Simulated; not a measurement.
# MnIr (R-3m): reference runs

Aim: a first look at MnIr with PBEsol, on the cell as given and on a disturbed one.

Program: an electronic-structure code. These are calculated values, not measurements. Logs are shortened: lines on timing, memory, paths and dates and some standing lists are left out, and cuts for length are marked.

## 1. Starting point

It takes space group R-3m (No. 166, trigonal). The conventional cell has a = 2.649 Å, b = 2.649 Å, c = 12.720 Å, α = 90.00°, β = 90.00°, γ = 120.00°. Ir (site symmetry -3m) is surrounded by 6 Mn at 2.61 Å and 6 Ir at 2.65 Å. Around Mn (site symmetry -3m) lie 6 Ir at 2.61 Å and 6 Mn at 2.65 Å.

The cell comes from a database or a generator and needn't be the stable form of this composition.

## 2. Single point, PBEsol, collinear spin, ferromagnetic start

Contents of input.yaml:

```yaml
crystal:
  lattice:
    - [1.3245967099, 0.764756267, 4.2398614195]
    - [-1.3245967099, 0.764756267, 4.2398614195]
    - [0.0, -1.5295125341, 4.2398614195]
  atoms:
    - { symbol: Ir, position: [0.0, 0.0, 0.0], spin: 0.6 }
    - { symbol: Mn, position: [0.5, 0.5, 0.5], spin: 4.0 }
hamiltonian:
  xc: pbesol
  pseudopotentials: { kind: paw }
magnetization:
  spin_polarized: true
kpoints:
  mp_grid: { grid: [12, 12, 12] }
scf:
  occupations: { method: fermi_dirac, width: 0.05 }
output:
  forces: true
  stress: true
  eigenvalues: true
```

Potentials or basis: built-in PAW.

The run is started by

```console
> dft run input.yaml --threads 2 --pin off --max-ram 5632MiB --backend cpu --events-out ev --progress --plain --runs-dir out
```

Standard output:

```text
Warning: RAYON_NUM_THREADS=2 ignored (pool sized by the plan → 2); use --threads N
basis.fft_grid_basis auto: the FFT boxes are laid along the combinations [[1, 0, -1], [0, 1, -1], [0, 0, 1]] of the cell's own vectors, 2.649, 2.649 and 4.507 Å long. The dense box has 18×18×32 points. Along the cell's own vectors, as sized, it would have 32×32×32, 3.16 times as many. Of the 12 symmetry operations that the crystal satisfies within crystal.symmetry.tolerance (time reversal apart; of a slab, those that keep its plane) the dense box along the cell's own vectors carries 12, and the one as laid loses 8 of those. basis.fft_grid_basis: typed keeps the cell's own vectors: state it where this run's energies or levels are differenced outside the engine with another run's, or held beside a run that keeps those vectors.
Engine: dft, aarch64-unknown-linux-gnu
Pseudopotentials: kind: paw
Pseudopotential: Ir, paw, valence charge 17, recommended cutoff 420 eV (normal), Ir.paw
Pseudopotential: Mn, paw, valence charge 15, recommended cutoff 420 eV (normal), Mn.paw
Functional definition: PBEsol
  exchange = pbesol_x
  correlation = pbesol_c
Crystal: 2 atoms, lattice volume = 25.770 Å³
Basis set: ecut = 420 eV, 525 PW (Γ), FFT grids on a1−a3, a2−a3, a3, exchange–correlation on 36×36×64 points (8 copies of the dense FFT grid, shifted against one another)
Bands: 23, of which v1, the nominal top of the filled ones, is band 16 counted from 1 (15 counted from 0)
Symmetry: 12 space group operations
Space group: R-3m (ITA 166), of the structure as read, at distance tolerance 3.0e-5 Å
Magnetic group: BNS 166.97 (UNI 1327), of the structure as read, at distance tolerance 3.0e-5 Å
k-points: 189 of 1728
Non-local potential: Ir, projectors of the file, l = 0: 3, l = 1: 2, l = 2: 2, l = 3: 1
Non-local potential: Mn, projectors of the file, l = 0: 3, l = 1: 2, l = 2: 3, l = 3: 1
PAW form: soft (Blöchl's): semilocal exchange-correlation on the pseudo side does not see the compensation charge
PAW frozen core: Ir, regenerated for the run's functional, and the local potential with it (the file was generated under x = pbe(κ = 0.804, μ = 0.2195149727645171), c = pbe(β = 0.06672455060314922))
PAW frozen core: Mn, regenerated for the run's functional, and the local potential with it (the file was generated under x = pbe(κ = 0.804, μ = 0.2195149727645171), c = pbe(β = 0.06672455060314922))
PAW one-centre angular grid: Ir, 590 points (default); XC on 64 Gauss nodes
PAW one-centre angular grid: Mn, 590 points (default); XC on 64 Gauss nodes
Initial density: superposition of atomic densities (chi_scale 0.1, normalization cell)
Starting moments: Σ|m| = 4.6 μB on 2 of 2 sites
Initial wavefunctions: pseudopotential atomic-orbital guess
Functional: x = pbesol(κ = 0.804, μ = 0.12345679012345678), c = pbesol(β = 0.046)
SCF iter   1: F=—  HF=-15669.732055 eV  |F-HF|=—  |Δ(HF+E_count)|=         —  Δρ=2.31e-1 (↑2.31e-1 ↓1.40e-1)  dr2=2.59e0  dr2_m=7.86e0  M=1.248 μB ∫|m|=1.390 μB  β_m=0.30  ethr=3.10e-3  ⟨swp⟩=4.5  Hψ=32475  notcnv=0
Mixer restart at iter 1: flushing history
preconditioner: auto → none  [metal: Δε(μ)=0.005 eV  Ē_g=9.782 eV  σ=0.050 eV  W_gap=0.02  n_scr=8 (ndim 8)  ℏωp=29.3 eV  f_vac=0.000  D(μ)=2.17/eV (n_scr^D=28)  sad-step TF]
SCF iter   2: F=—  HF=-15667.827380 eV  |F-HF|=—  |Δ(HF+E_count)|=    1.90e0  Δρ=1.19e-1 (↑1.19e-1 ↓1.01e-1)  dr2=7.60e-1  dr2_m=2.72e0  M=1.489 μB ∫|m|=1.653 μB  β_m=0.49  ethr=3.10e-3  ⟨swp⟩=2.3  Hψ=15476  notcnv=0  defer=424
SCF iter   3: F=—  HF=-15668.375237 eV  |F-HF|=—  |Δ(HF+E_count)|=   5.48e-1  Δρ=1.16e-1 (↑1.16e-1 ↓3.12e-2)  dr2=3.96e0  dr2_m=1.05e0  M=1.129 μB ∫|m|=1.234 μB  β_m=0.37  ethr=2.38e-3  ⟨swp⟩=3.6  Hψ=18228  notcnv=0  defer=425
SCF iter   4: F=—  HF=-15667.792614 eV  |F-HF|=—  |Δ(HF+E_count)|=   5.83e-1  Δρ=1.92e-2 (↑1.42e-2 ↓1.92e-2)  dr2=4.94e-3  dr2_m=6.39e-2  M=1.358 μB ∫|m|=1.541 μB  β_m=0.48  ethr=2.38e-3  ⟨swp⟩=3.1  Hψ=17503  notcnv=0  defer=346
SCF iter   5: F=—  HF=-15667.891892 eV  |F-HF|=—  |Δ(HF+E_count)|=   9.93e-2  Δρ=3.93e-3 (↑3.93e-3 ↓3.78e-3)  dr2=1.45e-2  dr2_m=6.40e-4  M=1.244 μB ∫|m|=1.423 μB  β_m=0.74  ethr=1.54e-5  ⟨swp⟩=2.3  Hψ=19024  notcnv=0  defer=379
SCF iter   6: F=—  HF=-15667.894200 eV  |F-HF|=—  |Δ(HF+E_count)|=   2.31e-3  Δρ=1.49e-3 (↑1.40e-3 ↓1.49e-3)  dr2=1.31e-3  dr2_m=7.75e-5  M=1.210 μB ∫|m|=1.378 μB  β_m=0.83  ethr=1.54e-5  ⟨swp⟩=2.1  Hψ=13566  notcnv=0  defer=379
SCF iter   7: F=—  HF=-15667.893979 eV  |F-HF|=—  |Δ(HF+E_count)|=   2.22e-4  Δρ=1.72e-3 (↑1.72e-3 ↓5.58e-4)  dr2=1.00e-3  dr2_m=9.95e-5  M=1.188 μB ∫|m|=1.349 μB  β_m=0.72  ethr=4.09e-6  ⟨swp⟩=2.2  Hψ=14399  notcnv=0  defer=379
[... 20 lines left out ...]
SCF iter   9: F=—  HF=-15667.685894 eV  |F-HF|=—  |Δ(HF+E_count)|=   3.47e-2  Δρ=3.41e-2 (↑3.41e-2 ↓2.91e-2)  dr2=1.22e-2  dr2_m=2.34e-1  M=2.686 μB ∫|m|=2.776 μB  β_m=0.65  ethr=5.88e-6  ⟨swp⟩=2.1  Hψ=13261  notcnv=0  defer=492
SCF iter  10: F=—  HF=-15668.172769 eV  |F-HF|=—  |Δ(HF+E_count)|=   4.87e-1  Δρ=7.90e-2 (↑4.98e-2 ↓7.90e-2)  dr2=6.56e0  dr2_m=1.18e-1  M=2.179 μB ∫|m|=2.437 μB  β_m=0.09  ethr=5.88e-6  ⟨swp⟩=3.5  Hψ=21516  notcnv=0  defer=491  recentre
SCF iter  11: F=—  HF=-15667.740258 eV  |F-HF|=—  |Δ(HF+E_count)|=   4.33e-1  Δρ=3.01e-2 (↑3.01e-2 ↓2.56e-2)  dr2=4.49e-3  dr2_m=1.83e-1  M=2.405 μB ∫|m|=2.537 μB  β_m=0.24  ethr=5.88e-6  ⟨swp⟩=3.0  Hψ=21725  notcnv=0  defer=445
SCF iter  12: F=—  HF=-15667.834608 eV  |F-HF|=—  |Δ(HF+E_count)|=   9.43e-2  Δρ=2.00e-2 (↑2.00e-2 ↓1.64e-2)  dr2=1.55e-2  dr2_m=7.69e-2  M=1.791 μB ∫|m|=2.076 μB  β_m=0.70  ethr=5.88e-6  ⟨swp⟩=2.5  Hψ=18336  notcnv=0  defer=458
SCF iter  13: F=—  HF=-15667.884765 eV  |F-HF|=—  |Δ(HF+E_count)|=   5.02e-2  Δρ=9.72e-3 (↑9.72e-3 ↓8.50e-3)  dr2=6.97e-3  dr2_m=1.72e-2  M=1.377 μB ∫|m|=1.663 μB  β_m=0.85  ethr=5.88e-6  ⟨swp⟩=2.5  Hψ=16664  notcnv=0  defer=459
SCF iter  14: F=—  HF=-15667.889690 eV  |F-HF|=—  |Δ(HF+E_count)|=   4.93e-3  Δρ=5.85e-3 (↑4.63e-3 ↓5.85e-3)  dr2=1.93e-3  dr2_m=6.14e-3  M=1.379 μB ∫|m|=1.567 μB  β_m=0.79  ethr=5.88e-6  ⟨swp⟩=2.1  Hψ=19676  notcnv=0  defer=390
SCF iter  15: F=—  HF=-15667.893469 eV  |F-HF|=—  |Δ(HF+E_count)|=   3.78e-3  Δρ=2.12e-3 (↑2.12e-3 ↓1.64e-3)  dr2=4.77e-4  dr2_m=7.76e-4  M=1.230 μB ∫|m|=1.408 μB  β_m=0.89  ethr=5.88e-6  ⟨swp⟩=2.1  Hψ=14413  notcnv=0  defer=388
SCF iter  16: F=—  HF=-15667.893952 eV  |F-HF|=—  |Δ(HF+E_count)|=   4.83e-4  Δρ=8.76e-4 (↑8.67e-4 ↓8.76e-4)  dr2=3.81e-4  dr2_m=1.33e-4  M=1.200 μB ∫|m|=1.369 μB  β_m=0.95  ethr=1.49e-6  ⟨swp⟩=2.1  Hψ=13211  notcnv=0  defer=388
SCF iter  17: F=—  HF=-15667.893961 eV  |F-HF|=—  |Δ(HF+E_count)|=   9.06e-6  Δρ=4.80e-4 (↑4.80e-4 ↓3.75e-4)  dr2=2.05e-4  dr2_m=1.89e-5  M=1.200 μB ∫|m|=1.361 μB  β_m=0.90  ethr=1.19e-6  ⟨swp⟩=2.2  Hψ=12460  notcnv=0  defer=388
SCF iter  18: F=—  HF=-15667.893942 eV  |F-HF|=—  |Δ(HF+E_count)|=   1.88e-5  Δρ=9.83e-5 (↑9.83e-5 ↓9.05e-5)  dr2=6.00e-6  dr2_m=7.35e-7  M=1.193 μB ∫|m|=1.355 μB  β_m=0.95  ethr=6.41e-7  ⟨swp⟩=1.8  Hψ=9847  notcnv=0  defer=388
SCF iter  19: F=—  HF=-15667.893949 eV  |F-HF|=—  |Δ(HF+E_count)|=   6.90e-6  Δρ=2.65e-4 (↑2.65e-4 ↓1.57e-4)  dr2=4.88e-5  dr2_m=1.24e-6  M=1.192 μB ∫|m|=1.354 μB  β_m=0.95  ethr=1.88e-8  ⟨swp⟩=2.0  Hψ=13826  notcnv=0  defer=388
SCF iter  20: F=—  HF=-15667.893946 eV  |F-HF|=—  |Δ(HF+E_count)|=   3.32e-6  Δρ=1.45e-5 (↑1.40e-5 ↓1.45e-5)  dr2=1.33e-7  dr2_m=2.21e-8  M=1.193 μB ∫|m|=1.354 μB  β_m=0.88  ethr=1.88e-8  ⟨swp⟩=2.1  Hψ=11390  notcnv=0  defer=388
SCF iter  21: F=-15667.893946 eV  HF=-15667.893946 eV  |F-HF|=7.25e-9  |Δ(HF+E_count)|=   1.61e-8  Δρ=7.38e-6 (↑7.38e-6 ↓3.51e-6)  dr2=1.05e-8  dr2_m=3.16e-9  M=1.193 μB ∫|m|=1.355 μB  ethr=3.13e-10  ⟨swp⟩=2.3  Hψ=16521  notcnv=0
SCF 2 converged in 21 iterations: F = -15667.893946 eV  dr2 = 1.05e-8
the search or the solves at the SCF's close seem to have found levels that the self-consistency loop had missed (the run counts 1). By its estimate they hold under 1e-12 electrons; where the run keeps them, the occupations were computed again with them
SCF converged after 13 iterations
Magnetization: 1.1928 μB (16.5964 up, 15.4036 down)
Absolute magnetization: 1.3557 μB (∫|ρ↑−ρ↓|, with the PAW one-centre terms)
Spin contamination: 0.0691 ħ² per cell (⟨S²⟩ above its minimum at these occupations)
Per-site moments (μB) at R_I (Å): [(-0.058167568602251925, 1.0783159340876358), (1.233878687633406, 1.0783159340876358)]
Free energy (F): -15667.893946 eV
Harris-Foulkes:  -15667.893946 eV  (|F-HF|=2.18e-11)
Internal energy: -15667.873283 eV  (E = F + TS)
E sigma→0 (E₀):  -15667.883614 eV
Entropy (-TS):   -0.020663 eV (-10.331 meV/atom)
Fermi energy:    22.352861 eV
--- Per-component energies (eV) ---
  E_band       = -265.149269
  E_kinetic    = 929.073867
  E_local      = -2720.036809  (includes V_loc(G=0)·N_el)
  E_nonlocal   = 315.820665
  E_hartree    = 1092.492644
  E_xc         = -380.722490
  E_vxc        = -446.598744  (∫ρ·V_xc dr)
  E_paw        = -10356.598923  (= ΣΔE_a)
  E_vpaw       = -528.393431  (= ΣTr[D̂ρ^β])
  E_aug_tail   = 0.000035  (compensation charges beyond the density's cutoff)
  E_ewald      = -4548.337208
  E_core_change = 0.434935  (= ΣΔE_core)
  E_smearing   = -0.020663  (= −TS)
  E_closure    = 0.000000  (closes the sum)
  Σ components = -15667.893946   (vs F -15667.893946, Δ=0.00e0)
--- Forces (eV/Å), atoms counted from 1 ---
  atom   1  Ir    -0.00000000     0.00000000     0.00000000
  atom   2  Mn     0.00000000     0.00000000    -0.00000000
  max |Σ_I F_I| component: 1.47e-29 eV/Å
--- Stress (GPa, compression-positive) ---
       -7.539395       0.000000       0.000000
        0.000000      -7.539395       0.000000
        0.000000       0.000000      -8.298067
  P = ⅓ Tr σ = -7.7923 GPa (-77.923 kbar)
--- Band table (eV; the first three rows and the last of 378) ---
  k-point 0 ↑: bands = ["-70.3248", "-57.3033", "-27.2450", "-26.8188", "-26.8188", "-26.1336", "-25.9479", "-25.9479", "12.2403", "15.7433", "18.7229", "18.7229", "20.2624", "20.2624", "20.3169", "21.7861", "21.7861", "22.2373", "23.4243", "23.4243", "30.4042", "36.9236", "39.6185"]
  k-point 1 ↑: bands = ["-70.3207", "-57.3003", "-27.2309", "-26.8723", "-26.8313", "-26.1383", "-25.9686", "-25.9530", "12.5362", "15.9449", "18.5299", "18.9498", "19.9457", "20.3244", "20.3935", "21.4406", "21.6760", "21.8210", "23.3373", "24.5790", "30.4045", "37.4556", "39.7224"]
  k-point 2 ↑: bands = ["-70.3094", "-57.2921", "-27.1915", "-27.0170", "-26.8655", "-26.1520", "-26.0249", "-25.9668", "13.3581", "16.4759", "18.1198", "19.1090", "19.5816", "20.4897", "20.5146", "20.7999", "21.4328", "21.9510", "23.1113", "26.2058", "30.5308", "37.8417", "39.5993"]
  k-point 188 ↓: bands = ["-70.3535", "-55.9487", "-27.1719", "-26.8448", "-26.8448", "-24.9144", "-24.6325", "-24.6325", "13.3399", "16.5128", "18.3681", "18.9673", "18.9673", "20.9625", "21.8809", "21.8809", "22.0293", "22.0293", "23.2798", "23.2798", "35.9677", "37.7282", "39.1505"]
```

Wall time 22 s (2 threads of Arm Neoverse V2, shared host); peak memory 0.47 GiB.

Results:

| Item | Value |
| --- | --- |
| Free energy | -15667.8939 eV |
| Pressure | -7.8 GPa |
| Band gap on the k mesh | none (metal or under the smearing width) |
| Net moment | 1.19 μB per cell |
| Absolute moment | 1.36 μB per cell |
| Site moments | Ir -0.06; Mn +1.23 μB |

Caveat: the moment fell far below its start of 4 μB, so a state of higher moment may lie lower in energy; the PAW data sets come from PBE, with cores solved anew for the run's functional, which leaves a small shift of forces and pressure. Spin-orbit coupling is left out, which matters for the levels of Ir.

## 3. Single point, PBEsol, collinear spin, ferromagnetic start (atoms moved at random, drawn with an rms of 0.05 Å)

Edit input.yaml of step 2 so:

```diff
@@ -6,4 +6,4 @@
   atoms:
-    - { symbol: Ir, position: [0.0, 0.0, 0.0], spin: 0.6 }
-    - { symbol: Mn, position: [0.5, 0.5, 0.5], spin: 4.0 }
+    - { symbol: Ir, position: [0.008397, -0.014754, -0.005423], spin: 0.6 }
+    - { symbol: Mn, position: [0.510435, 0.502579, 0.495505], spin: 4.0 }
 hamiltonian:
```

Potentials or basis: built-in PAW.

The run is started by

```console
> dft run input.yaml --threads 2 --pin off --max-ram 5632MiB --backend cpu --events-out ev --progress --plain --runs-dir out
```

Standard output:

```text
Warning: RAYON_NUM_THREADS=2 ignored (pool sized by the plan → 2); use --threads N
basis.fft_grid_basis auto: the FFT boxes are laid along the combinations [[1, 0, -1], [0, 1, -1], [0, 0, 1]] of the cell's own vectors, 2.649, 2.649 and 4.507 Å long. The dense box has 18×18×32 points. Along the cell's own vectors, as sized, it would have 32×32×32, 3.16 times as many. basis.fft_grid_basis: typed keeps the cell's own vectors: state it where this run's energies or levels are differenced outside the engine with another run's, or held beside a run that keeps those vectors.
Engine: dft, aarch64-unknown-linux-gnu
Pseudopotentials: kind: paw
Pseudopotential: Ir, paw, valence charge 17, recommended cutoff 420 eV (normal), Ir.paw
Pseudopotential: Mn, paw, valence charge 15, recommended cutoff 420 eV (normal), Mn.paw
Functional definition: PBEsol
  exchange = pbesol_x
  correlation = pbesol_c
Crystal: 2 atoms, lattice volume = 25.770 Å³
Basis set: ecut = 420 eV, 525 PW (Γ), FFT grids on a1−a3, a2−a3, a3, exchange–correlation on 36×36×64 points (8 copies of the dense FFT grid, shifted against one another)
Bands: 23, of which v1, the nominal top of the filled ones, is band 16 counted from 1 (15 counted from 0)
Symmetry: 1 space group operations
Space group: P1 (ITA 1), of the structure as read, at distance tolerance 3.0e-5 Å
Magnetic group: BNS 1.1 (UNI 1), of the structure as read, at distance tolerance 3.0e-5 Å
k-points: 868 of 1728 (time reversal used)
Non-local potential: Ir, projectors of the file, l = 0: 3, l = 1: 2, l = 2: 2, l = 3: 1
Non-local potential: Mn, projectors of the file, l = 0: 3, l = 1: 2, l = 2: 3, l = 3: 1
PAW form: soft (Blöchl's): semilocal exchange-correlation on the pseudo side does not see the compensation charge
PAW frozen core: Ir, regenerated for the run's functional, and the local potential with it (the file was generated under x = pbe(κ = 0.804, μ = 0.2195149727645171), c = pbe(β = 0.06672455060314922))
PAW frozen core: Mn, regenerated for the run's functional, and the local potential with it (the file was generated under x = pbe(κ = 0.804, μ = 0.2195149727645171), c = pbe(β = 0.06672455060314922))
PAW one-centre angular grid: Ir, 590 points (default); XC on 64 Gauss nodes
PAW one-centre angular grid: Mn, 590 points (default); XC on 64 Gauss nodes
Initial density: superposition of atomic densities (chi_scale 0.1, normalization cell)
Starting moments: Σ|m| = 4.6 μB on 2 of 2 sites
[... 44 lines left out ...]
SCF iter  20: F=—  HF=-15667.870815 eV  |F-HF|=—  |Δ(HF+E_count)|=   2.59e-7  Δρ=4.76e-5 (↑4.76e-5 ↓4.09e-5)  dr2=2.85e-6  dr2_m=1.43e-8  M=1.126 μB ∫|m|=1.280 μB  β_m=0.64  ethr=8.14e-10  ⟨swp⟩=2.1  Hψ=55359  notcnv=0  defer=1948
SCF iter  21: F=—  HF=-15667.870815 eV  |F-HF|=—  |Δ(HF+E_count)|=   1.54e-7  Δρ=1.99e-5 (↑1.99e-5 ↓1.34e-5)  dr2=3.31e-7  dr2_m=1.09e-8  M=1.126 μB ∫|m|=1.280 μB  β_m=0.63  ethr=8.14e-10  ⟨swp⟩=2.4  Hψ=56468  notcnv=0  defer=1948
SCF iter  22: F=-15667.870815 eV  HF=-15667.870815 eV  |F-HF|=4.91e-9  |Δ(HF+E_count)|=   8.09e-9  Δρ=4.21e-6 (↑4.21e-6 ↓2.42e-6)  dr2=6.64e-9  dr2_m=1.39e-9  M=1.126 μB ∫|m|=1.280 μB  ethr=3.13e-10  ⟨swp⟩=1.0  Hψ=84928  notcnv=0
SCF 2 converged in 22 iterations: F = -15667.870815 eV  dr2 = 6.64e-9
SCF converged after 15 iterations
Magnetization: 1.1262 μB (16.5631 up, 15.4369 down)
Absolute magnetization: 1.2810 μB (∫|ρ↑−ρ↓|, with the PAW one-centre terms)
Spin contamination: 0.0636 ħ² per cell (⟨S²⟩ above its minimum at these occupations)
Per-site moments (μB) at R_I (Å): [(-0.05278329538871124, 1.0464527179264964), (1.1563230436027283, 1.0464527179264964)]
Free energy (F): -15667.870815 eV
Harris-Foulkes:  -15667.870815 eV  (|F-HF|=7.69e-10)
Internal energy: -15667.851390 eV  (E = F + TS)
E sigma→0 (E₀):  -15667.861102 eV
Entropy (-TS):   -0.019425 eV (-9.713 meV/atom)
Fermi energy:    22.361829 eV
--- Per-component energies (eV) ---
  E_band       = -265.465181
  E_kinetic    = 929.316602
  E_local      = -2731.807848  (includes V_loc(G=0)·N_el)
  E_nonlocal   = 315.748986
  E_hartree    = 1098.156489
  E_xc         = -380.794345
  E_vxc        = -446.694395  (∫ρ·V_xc dr)
  E_paw        = -10356.559387  (= ΣΔE_a)
  E_vpaw       = -528.342290  (= ΣTr[D̂ρ^β])
  E_aug_tail   = 0.000045  (compensation charges beyond the density's cutoff)
  E_ewald      = -4542.346868
  E_core_change = 0.434935  (= ΣΔE_core)
  E_smearing   = -0.019425  (= −TS)
  E_closure    = 0.000000  (closes the sum)
  Σ components = -15667.870815   (vs F -15667.870815, Δ=0.00e0)
--- Forces (eV/Å), atoms counted from 1 ---
  atom   1  Ir    -0.05659438     0.03754337     0.53178403
  atom   2  Mn     0.05659432    -0.03754332    -0.53177910
  max |Σ_I F_I| component: 4.93e-6 eV/Å
--- Stress (GPa, compression-positive) ---
       -7.502975       0.097087      -0.345713
        0.097087      -7.367990       0.233707
       -0.345712       0.233707      -6.666825
  P = ⅓ Tr σ = -7.1793 GPa (-71.793 kbar)
--- Band table (eV; the first three rows and the last of 1736) ---
  k-point 0 ↑: bands = ["-70.3395", "-57.2696", "-27.2647", "-26.8333", "-26.8323", "-26.0977", "-25.9186", "-25.9159", "12.2396", "15.7283", "18.6982", "18.6993", "20.2418", "20.2462", "20.3262", "21.8116", "21.8257", "22.2952", "23.4432", "23.4632", "30.3292", "36.9202", "39.6787"]
  k-point 1 ↑: bands = ["-70.3354", "-57.2666", "-27.2509", "-26.8868", "-26.8451", "-26.1022", "-25.9371", "-25.9229", "12.5359", "15.9294", "18.5048", "18.9253", "19.9176", "20.3050", "20.4160", "21.4901", "21.7030", "21.8571", "23.3646", "24.6188", "30.3408", "37.4501", "39.7645"]
  k-point 2 ↑: bands = ["-70.3241", "-57.2584", "-27.2125", "-27.0319", "-26.8794", "-26.1156", "-25.9925", "-25.9368", "13.3587", "16.4583", "18.0937", "19.0908", "19.5561", "20.4621", "20.5448", "20.8351", "21.4599", "21.9852", "23.1486", "26.2444", "30.4921", "37.8383", "39.5926"]
  k-point 867 ↓: bands = ["-70.3664", "-55.9903", "-27.1914", "-26.8584", "-26.8569", "-24.9536", "-24.6753", "-24.6716", "13.3248", "16.5110", "18.3369", "18.9372", "18.9411", "20.9937", "21.6540", "21.6590", "22.1714", "22.1995", "23.2519", "23.2734", "35.7835", "37.7152", "39.3137"]
```

Wall time 3.2 min (2 threads of Arm Neoverse V2, shared host); peak memory 1.2 GiB.

What came out:

- Free energy: -15667.8708 eV
- Pressure: -7.2 GPa
- Largest force: 0.536 eV/Å
- Band gap on the k mesh: none (metal or under the smearing width)
- Net moment: 1.13 μB per cell
- Absolute moment: 1.28 μB per cell
- Site moments: Ir -0.05; Mn +1.16 μB

Forces on the atoms (eV/Å):
```
Ir  -0.057  0.038  0.532
Mn   0.057 -0.038 -0.532
```

Stress tensor (GPa, compression positive):
```
-7.50  0.10 -0.35
 0.10 -7.37  0.23
-0.35  0.23 -6.67
```

Caveat: the moment fell far below its start of 4 μB, so a state of higher moment may lie lower in energy; the PAW data sets come from PBE, with cores solved anew for the run's functional, which leaves a small shift of forces and pressure. The run has no spin-orbit coupling, so splittings on Ir are missing.
